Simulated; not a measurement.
# InPt3: do energies and stresses tell the same story?

These are results of DFT PBEsol, scalar-relativistic, plane waves, PAW, not measurements.

Cutoff 420 eV; k points 10×10×10 on the computed 4-atom cell (Γ-centred); Gaussian smearing, width 0.10 eV; no spin polarisation.

Relaxed cell: Pm-3m, a = 3.993 Å, b = 3.993 Å, c = 3.993 Å, α = 90.00°, β = 90.00°, γ = 90.00°, 4 atoms in the primitive cell. Whether it is the stable form of this composition wasn't checked.

Energies at zero smearing and pressures from the stress tensor, at volumes with shape and atoms relaxed:
```csv
V (Å³/atom),E − E(first) (meV/atom),P (GPa)
14.960,0.00,16.65
15.437,-35.55,7.53
15.915,-46.32,-0.02
16.392,-36.58,-6.25
16.869,-9.93,-11.39
```

**Question.** Check P = −dE/dV between neighbouring volumes, and get the bulk modulus from the pressures alone.

**Answer.** With 1 eV/Å³ = 160.2 GPa:
```
middle V (Å³/atom)  −ΔE/ΔV (GPa) mean P (GPa)
            15.198        11.929        12.091
            15.676         3.616         3.759
            16.153        -3.268        -3.135
            16.631        -8.945        -8.821
```

The two differ by 0.16 GPa at most. The mean of two end pressures misses the average over a step by about ΔV² P″/12, up to 0.14 GPa here; with that taken off 0.04 GPa remains. The stress is the derivative of the free energy, not of the energy at zero smearing, and with free energies 0.00 GPa remains. Around V = 15.915 Å³/atom, the two neighbours give B = −V ΔP/ΔV = 15.915 × 13.79 / 0.955 = 229.8 GPa, against B0 = 228.8 GPa from the Birch–Murnaghan fit of the energies.

Spin–orbit coupling is left out, which can shift energies with elements as heavy as these.

Wall-clock times with 4 atoms in the input, where recorded: PBEsol cell relaxation, 7.3 s on 4 threads; PBEsol single point (8 runs), 6.2 to 44 s each on one thread. They ran on Arm Neoverse V2. Launch command of the longest: `dft run input.yaml --threads 1 --pin off --max-ram 2560MiB --backend cpu --events-out ev --progress --plain --runs-dir out`. Each time covers all that its run computed. The hosts were shared with other jobs. The program was a development build.
